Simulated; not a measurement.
# LaNiC2 (Amm2): a series of runs

One crystal, LaNiC2, is run at these levels: PBE; tasks: single point.

Everything below comes from runs of the program. Logs are shortened: lines on timing, memory, paths and dates and some standing lists are left out, and cuts for length are marked.

### Step 1. The structure

The structure is orthorhombic, space group Amm2 (No. 38). Conventional cell: a = 3.997 Å, b = 4.539 Å, c = 6.119 Å, α = 90.00°, β = 90.00°, γ = 90.00°. La (site symmetry mm2) has 8 C at 2.80 to 2.83 Å and 6 Ni at 3.10 to 3.11 Å as nearest neighbours. Around Ni (site symmetry mm2) lie 4 C at 1.97 to 2.02 Å. Around C (site symmetry m) lie 1 C at 1.36 Å.

The cell is a database's computed one.

### Step 2. Single point, PBE, collinear spin, ferromagnetic start

The input, input.yaml:

```yaml
crystal:
  lattice:
    - [3.99680262, 0.0, 0.0]
    - [0.0, 2.26940313, 3.0597332]
    - [0.0, -2.26940313, 3.0597332]
  atoms:
    - { symbol: La, position: [0.0, 0.00053969, 0.00053969] }
    - { symbol: Ni, position: [0.5, 0.61157844, 0.61157844], spin: 1.0 }
    - { symbol: C, position: [0.5, 0.15180245, 0.45107842] }
    - { symbol: C, position: [0.5, 0.45107842, 0.15180245] }
hamiltonian:
  xc: pbe
  pseudopotentials: { kind: paw }
magnetization:
  spin_polarized: true
kpoints:
  mp_grid: { grid: [7, 7, 7] }
scf:
  occupations: { method: gaussian, width: 0.025 }
output:
  forces: true
  stress: true
  eigenvalues: true
```

Potentials or basis: built-in PAW.

On the command line:

```
> dft run input.yaml --threads 2 --pin off --max-ram 5632MiB --backend cpu --events-out ev --progress --plain --runs-dir out
```

The program printed:

```text
Warning: RAYON_NUM_THREADS=2 ignored (pool sized by the plan → 2); use --threads N
Engine: dft, x86_64-unknown-linux-gnu
Pseudopotentials: kind: paw
Pseudopotential: La, paw, valence charge 11, recommended cutoff 420 eV (normal), La.paw
Pseudopotential: Ni, paw, valence charge 18, recommended cutoff 420 eV (normal), Ni.paw
Pseudopotential: C, paw, valence charge 4, recommended cutoff 420 eV (normal), C.paw
Functional definition: PBE
  parameter kappa = 0.804
  parameter beta = 0.06672455060314922
  exchange = pbe_x(kappa = kappa, mu = beta*pi^2/3)
  correlation = pbe_c(beta = beta)
Crystal: 4 atoms, lattice volume = 55.506 Å³
Basis set: ecut = 420 eV, 1109 PW (Γ), exchange–correlation on 54×54×54 points (8 copies of the dense FFT grid, shifted against one another)
Bands: 23, of which v1, the nominal top of the filled ones, is band 19 counted from 1 (18 counted from 0)
Symmetry: 4 space group operations
Space group: Amm2 (ITA 38), of the structure as read, at distance tolerance 3.8e-5 Å
Magnetic group: BNS 38.187 (UNI 285), of the structure as read, at distance tolerance 3.8e-5 Å
k-points: 64 of 343 (time reversal used)
Non-local potential: La, projectors of the file, l = 0: 3, l = 1: 2, l = 2: 2, l = 3: 3
Non-local potential: Ni, projectors of the file, l = 0: 3, l = 1: 2, l = 2: 3, l = 3: 1
Non-local potential: C, projectors of the file, l = 0: 2, l = 1: 2, l = 2: 1
PAW form: soft (Blöchl's): semilocal exchange-correlation on the pseudo side does not see the compensation charge
PAW one-centre angular grid: La, 590 points (default); XC on 64 Gauss nodes
PAW one-centre angular grid: Ni, 590 points (default); XC on 64 Gauss nodes
PAW one-centre angular grid: C, 110 points (default); XC on 64 Gauss nodes
Initial density: superposition of atomic densities (chi_scale 0.1, normalization cell, long waves kept (reshape's long-wave potential 0.00 eV rms))
Starting moments: Σ|m| = 1 μB on 1 of 4 sites
Initial wavefunctions: pseudopotential atomic-orbital guess
Functional: x = pbe(κ = 0.804, μ = 0.2195149727645171), c = pbe(β = 0.06672455060314922)
SCF iter   1: F=—  HF=-12594.780458 eV  |F-HF|=—  |Δ(HF+E_count)|=         —  Δρ=1.20e-1 (↑1.20e-1 ↓4.93e-2)  dr2=1.23e1  dr2_m=7.99e-1  M=0.272 μB ∫|m|=0.433 μB  β_m=0.30  ethr=3.10e-3  ⟨swp⟩=4.7  Hψ=11084  notcnv=0
Mixer restart at iter 1: flushing history
preconditioner: auto → Kerker (q_TF=auto, 2.550 Å⁻¹)  [metal: Δε(μ)=0.004 eV  Ē_g=8.852 eV  σ=0.025 eV  W_gap=0.10  n_scr=16 (ndim 8)  ℏωp=25.9 eV  f_vac=0.000  D(μ)=2.84/eV (n_scr^D=22)]
spin=Collinear: Kerker preconditioning applied to the charge; magnetization (m = ρ↑ − ρ↓) channel mixes plain (no charge-response kernel on spin).
SCF iter   2: F=—  HF=-12590.979803 eV  |F-HF|=—  |Δ(HF+E_count)|=    3.80e0  Δρ=6.74e-2 (↑2.84e-2 ↓6.74e-2)  dr2=1.15e0  dr2_m=8.29e-1  M=0.159 μB ∫|m|=0.213 μB  β_m=0.30  ethr=3.10e-3  ⟨swp⟩=3.7  Hψ=8160  notcnv=0  defer=56
SCF iter   3: F=—  HF=-12591.644077 eV  |F-HF|=—  |Δ(HF+E_count)|=   6.64e-1  Δρ=4.04e-2 (↑3.04e-2 ↓4.04e-2)  dr2=3.96e-1  dr2_m=5.04e-1  M=0.141 μB ∫|m|=0.191 μB  β_m=0.24  ethr=3.10e-3  ⟨swp⟩=2.1  Hψ=5219  notcnv=0  defer=55
SCF iter   4: F=—  HF=-12592.127786 eV  |F-HF|=—  |Δ(HF+E_count)|=   4.84e-1  Δρ=3.36e-2 (↑1.54e-2 ↓3.36e-2)  dr2=3.17e-1  dr2_m=2.40e-1  M=0.096 μB ∫|m|=0.132 μB  β_m=0.60  ethr=1.07e-3  ⟨swp⟩=2.1  Hψ=3845  notcnv=0  defer=55
SCF iter   5: F=—  HF=-12592.710829 eV  |F-HF|=—  |Δ(HF+E_count)|=   5.83e-1  Δρ=4.12e-3 (↑4.12e-3 ↓3.24e-3)  dr2=2.19e-2  dr2_m=2.50e-4  M=0.038 μB ∫|m|=0.043 μB  β_m=0.80  ethr=8.56e-4  ⟨swp⟩=4.2  Hψ=6685  notcnv=0  defer=55
SCF iter   6: F=—  HF=-12592.711608 eV  |F-HF|=—  |Δ(HF+E_count)|=   7.79e-4  Δρ=3.38e-3 (↑3.30e-3 ↓3.38e-3)  dr2=1.49e-2  dr2_m=9.90e-6  M=0.035 μB ∫|m|=0.036 μB  β_m=0.90  ethr=5.91e-5  ⟨swp⟩=2.1  Hψ=5248  notcnv=0  defer=52
SCF iter   7: F=—  HF=-12592.715952 eV  |F-HF|=—  |Δ(HF+E_count)|=   4.34e-3  Δρ=7.55e-4 (↑3.11e-4 ↓7.55e-4)  dr2=5.67e-4  dr2_m=5.55e-5  M=0.030 μB ∫|m|=0.030 μB  β_m=0.94  ethr=4.03e-5  ⟨swp⟩=2.1  Hψ=4312  notcnv=0  defer=52
SCF iter   8: F=—  HF=-12592.716103 eV  |F-HF|=—  |Δ(HF+E_count)|=   1.51e-4  Δρ=3.64e-4 (↑3.64e-4 ↓3.01e-4)  dr2=2.10e-4  dr2_m=1.40e-6  M=0.027 μB ∫|m|=0.027 μB  β_m=0.97  ethr=1.53e-6  ⟨swp⟩=2.2  Hψ=4691  notcnv=0  defer=52
SCF iter   9: F=—  HF=-12592.716124 eV  |F-HF|=—  |Δ(HF+E_count)|=   2.10e-5  Δρ=1.14e-4 (↑1.14e-4 ↓8.10e-5)  dr2=1.37e-5  dr2_m=2.62e-6  M=0.023 μB ∫|m|=0.023 μB  β_m=0.91  ethr=5.67e-7  ⟨swp⟩=2.1  Hψ=3868  notcnv=0  defer=52
SCF iter  10: F=—  HF=-12592.716112 eV  |F-HF|=—  |Δ(HF+E_count)|=   1.19e-5  Δρ=1.14e-4 (↑1.14e-4 ↓3.71e-5)  dr2=7.17e-6  dr2_m=1.83e-6  M=0.020 μB ∫|m|=0.021 μB  β_m=0.95  ethr=3.71e-8  ⟨swp⟩=2.1  Hψ=5001  notcnv=0  defer=52
SCF iter  11: F=—  HF=-12592.716113 eV  |F-HF|=—  |Δ(HF+E_count)|=   1.48e-6  Δρ=5.27e-5 (↑2.57e-5 ↓5.27e-5)  dr2=4.89e-7  dr2_m=6.71e-7  M=0.018 μB ∫|m|=0.018 μB  β_m=0.98  ethr=1.94e-8  ⟨swp⟩=2.1  Hψ=4012  notcnv=0  defer=52
SCF iter  12: F=—  HF=-12592.716114 eV  |F-HF|=—  |Δ(HF+E_count)|=   1.14e-6  Δρ=7.47e-5 (↑7.47e-5 ↓3.45e-5)  dr2=4.26e-6  dr2_m=4.09e-7  M=0.015 μB ∫|m|=0.015 μB  β_m=0.98  ethr=1.32e-9  ⟨swp⟩=2.2  Hψ=5362  notcnv=0  defer=52
SCF iter  13: F=—  HF=-12592.716115 eV  |F-HF|=—  |Δ(HF+E_count)|=   9.58e-7  Δρ=3.36e-5 (↑3.36e-5 ↓1.42e-5)  dr2=4.61e-7  dr2_m=2.13e-7  M=0.012 μB ∫|m|=0.012 μB  β_m=0.99  ethr=1.32e-9  ⟨swp⟩=2.0  Hψ=5003  notcnv=0  defer=52
SCF iter  14: F=—  HF=-12592.716117 eV  |F-HF|=—  |Δ(HF+E_count)|=   1.62e-6  Δρ=1.13e-5 (↑6.83e-6 ↓1.13e-5)  dr2=6.68e-8  dr2_m=2.83e-8  M=0.005 μB ∫|m|=0.005 μB  β_m=0.99  ethr=1.25e-9  ⟨swp⟩=2.8  Hψ=5390  notcnv=0  defer=52
SCF iter  15: F=—  HF=-12592.716117 eV  |F-HF|=—  |Δ(HF+E_count)|=   3.04e-7  Δρ=1.02e-5 (↑1.02e-5 ↓9.31e-6)  dr2=1.52e-7  dr2_m=3.44e-10  M=-0.001 μB ∫|m|=0.001 μB  β_m=0.91  ethr=1.80e-10  ⟨swp⟩=3.0  Hψ=6277  notcnv=0  defer=52
SCF iter  16: F=—  HF=-12592.716117 eV  |F-HF|=—  |Δ(HF+E_count)|=   4.04e-8  Δρ=2.33e-6 (↑2.33e-6 ↓1.73e-6)  dr2=2.19e-9  dr2_m=1.53e-9  M=-0.001 μB ∫|m|=0.001 μB  β_m=0.95  ethr=1.80e-10  ⟨swp⟩=5.6  Hψ=12592  notcnv=0
SCF iter  17: F=—  HF=-12592.716117 eV  |F-HF|=—  |Δ(HF+E_count)|=   2.64e-8  Δρ=1.20e-6 (↑7.12e-7 ↓1.20e-6)  dr2=1.11e-9  dr2_m=1.51e-10  M=-0.000 μB ∫|m|=0.000 μB  β_m=0.98  ethr=5.92e-12  ⟨swp⟩=4.5  Hψ=11424  notcnv=0
SCF iter  18: F=-12592.716117 eV  HF=-12592.716117 eV  |F-HF|=1.09e-11  |Δ(HF+E_count)|=   1.94e-9  Δρ=9.94e-8 (↑6.84e-8 ↓9.94e-8)  dr2=1.63e-11  dr2_m=8.84e-13  M=-0.000 μB ∫|m|=0.000 μB  ethr=3.00e-12  ⟨swp⟩=2.0  Hψ=9033  notcnv=0
SCF 1 converged in 18 iterations: F = -12592.716117 eV  dr2 = 1.63e-11
WARN: the starting moments were not kept: the SCF closed with an absolute magnetisation of 2.2e-5 μB, where they sum to 1 μB in size (1 site). That is at most 0.1 of that sum. Measured as dr2_m measures the in/out step, that magnetisation stands 9.6e-11 eV from none, at or under the dr2_threshold of 1.0e-7 eV: it is no larger than a step whose dr2_m would equal this threshold. The system may hold no moment; this SCF shows only that its start led to no more than that. To try another start: raise the starting moments (crystal.atoms[].spin, magnetization.per_species, magnetization.initial_magnetization, or on a non-collinear deck that types none of these the spinor_matrix: blocks that start its atoms; where the total moment is fixed, keep their sum and leave initial_magnetization as it is; typed ones take the place of any that the run laid by itself, positive ones on a crystal's lanthanoids without a Hubbard term where scf.initial_density.shell_occupations: [] is typed) or, if the notice of its spin-set hold's release reads "site moments contracting" or "site moments show no strong build", lengthen the hold (scf.mixing.spin_hold: { on: { confirm: 4 } }). Each may lead to a state that holds a moment. A second SCF, from the converged charge density, with the starting moments and any scf.initial_density.shell_occupations laid on it anew, would have followed, and was not run: the deck does not ask for one (magnetization.retry_lost_moments is false, the default). To let it run, set magnetization.retry_lost_moments: true and run the deck again, where that key's refused combinations let it; where memory then withholds it, that run's warning says so.
SCF converged after 18 iterations
Magnetization: -0.0000 μB (18.5000 up, 18.5000 down)
Absolute magnetization: 0.0000 μB (∫|ρ↑−ρ↓|, with the PAW one-centre terms)
Spin contamination: 0.0000 ħ² per cell (⟨S²⟩ above its minimum at these occupations)
Per-site moments (μB) at R_I (Å): [(-4.005219796236876e-6, 1.1554026693572625), (-5.047439826744485e-6, 0.8123968862961206), (-5.184143920038732e-7, 0.5603217040177236), (-5.184143919947363e-7, 0.5603217040177236)]
Free energy (F): -12592.716117 eV
Harris-Foulkes:  -12592.716117 eV  (|F-HF|=1.09e-11)
Internal energy: -12592.714777 eV  (E = F + TS)
E sigma→0 (E₀):  -12592.715447 eV
Entropy (-TS):   -0.001340 eV (-0.335 meV/atom)
Fermi energy:    13.822354 eV
--- Per-component energies (eV) ---
  E_band       = -346.551901
  E_kinetic    = 652.824535
  E_local      = -5275.688073  (includes V_loc(G=0)·N_el)
  E_nonlocal   = 783.136297
  E_hartree    = 2234.623433
  E_xc         = -321.415851
  E_vxc        = -377.582845  (∫ρ·V_xc dr)
  E_paw        = -7242.471327  (= ΣΔE_a)
  E_vpaw       = -598.489399  (= ΣTr[D̂ρ^β])
  E_aug_tail   = 0.000490  (compensation charges beyond the density's cutoff)
  E_ewald      = -3423.724282
  E_smearing   = -0.001340  (= −TS)
  E_closure    = -0.000000  (closes the sum)
  Σ components = -12592.716117   (vs F -12592.716117, Δ=0.00e0)
--- Forces (eV/Å), atoms counted from 1 ---
  atom   1  La     0.00000000     0.00000000    -0.00466187
  atom   2  Ni     0.00000000     0.00000000     0.02832905
  atom   3  C      0.00000000    -0.11316288    -0.01183364
  atom   4  C      0.00000000     0.11316288    -0.01183364
  max |Σ_I F_I| component: 9.76e-8 eV/Å
--- Stress (GPa, compression-positive) ---
        0.639027       0.000000       0.000000
        0.000000       2.590776       0.000000
        0.000000       0.000000       1.321585
  P = ⅓ Tr σ = 1.5171 GPa (15.171 kbar)
--- Band table (eV; the first three rows and the last of 128) ---
  k-point 0 ↑: bands = ["-90.0604", "-50.5741", "-50.5663", "-50.2302", "-18.6978", "-2.4581", "-2.3322", "-2.2349", "-1.4191", "5.9062", "7.5843", "8.8171", "9.9278", "10.5609", "11.2065", "11.5340", "12.1048", "12.7938", "14.1265", "14.2854", "14.6809", "15.7800", "16.1625"]
  k-point 1 ↑: bands = ["-90.0604", "-50.5742", "-50.5664", "-50.2302", "-18.6844", "-2.6552", "-2.4323", "-2.2118", "-1.1874", "5.7350", "7.6637", "9.0532", "9.6850", "10.7142", "11.2457", "11.5360", "11.7309", "12.5898", "14.1207", "14.6620", "14.7225", "15.8469", "16.1677"]
  k-point 2 ↑: bands = ["-90.0604", "-50.5742", "-50.5665", "-50.2302", "-18.6542", "-3.1393", "-2.3731", "-2.1980", "-0.8525", "5.3926", "7.9206", "9.1976", "9.3838", "10.9663", "11.0551", "11.2919", "11.6030", "12.4407", "14.0400", "14.6758", "15.3008", "15.9521", "16.1645"]
  k-point 63 ↓: bands = ["-90.0604", "-50.5744", "-50.5668", "-50.2303", "-18.5397", "-2.9628", "-2.8500", "-2.5913", "-1.1355", "5.5683", "7.2327", "8.9257", "9.3839", "10.5953", "11.1162", "11.6188", "11.7315", "12.2625", "13.7173", "15.4410", "15.9596", "16.0295", "16.0553"]
```

Run time: 18 s. Hardware: 2 threads of Intel Xeon Platinum 8259CL at 2.50GHz (Skylake/Cascade Lake), shared host; peak memory 0.54 GiB.

Results:

- Free energy: -12592.7161 eV
- Pressure: 1.5 GPa
- Largest force: 0.114 eV/Å
- Band gap on the k mesh: none (metal or under the smearing width)
- Net moment: 0.00 μB per cell
- Absolute moment: 0.00 μB per cell

Forces in eV/Å, atoms in the order of the input:
```
La   0.000  0.000 -0.005
Ni   0.000  0.000  0.028
C    0.000 -0.113 -0.012
C    0.000  0.113 -0.012
```

Stress tensor (GPa, compression positive):
```
0.64 0.00 0.00
0.00 2.59 0.00
0.00 0.00 1.32
```

Caveat: the starting moments weren't kept. The run has no spin-orbit coupling, so splittings on La are missing.

### Step 3. Single point, PBE, collinear spin, ferromagnetic start

Edit input.yaml of step 2 so:

```diff
@@ -18,3 +18,3 @@
 scf:
-  occupations: { method: gaussian, width: 0.025 }
+  occupations: { method: gaussian, width: 0.026 }
 output:
```

Potentials or basis: built-in PAW.

On the command line:

```
> dft run input.yaml --threads 2 --pin off --max-ram 5632MiB --backend cpu --events-out ev --progress --plain --runs-dir out
```

Wall time 17 s (2 threads of Intel Xeon Platinum 8259CL at 2.50GHz (Skylake/Cascade Lake), shared host); peak memory 0.54 GiB.

It converged, with:

```
Free energy            : -12592.7162 eV
Pressure               : 1.5 GPa
Largest force          : 0.114 eV/Å
Band gap on the k mesh : none (metal or under the smearing width)
Net moment             : 0.00 μB per cell
Absolute moment        : 0.00 μB per cell
```

Forces in eV/Å, atoms in the order of the input:
```
La   0.000  0.000 -0.005
Ni   0.000  0.000  0.028
C    0.000 -0.113 -0.012
C    0.000  0.113 -0.012
```

Stress tensor (GPa, compression positive):
```
0.64 0.00 0.00
0.00 2.59 0.00
0.00 0.00 1.32
```

Levels at points of the mesh, in eV from the Fermi level:
Spin up:
| k point | band 16 | band 17 | band 18 | band 19 | band 20 | band 21 |
| --- | --- | --- | --- | --- | --- | --- |
| (0.00, 0.00, 0.00) | -2.29 | -1.72 | -1.03 | 0.30 | 0.46 | 0.86 |
Spin down:
```tsv
k point	band 14	band 15	band 16	band 17	band 18	band 19	band 20	band 21	band 22	band 23
(0.00, 0.00, 0.00)	-3.26	-2.62	-2.29	-1.72	-1.03	0.30	0.46	0.86	1.96	2.34
```

Caveat: the starting moments weren't kept. The run has no spin-orbit coupling, so splittings on La are missing.
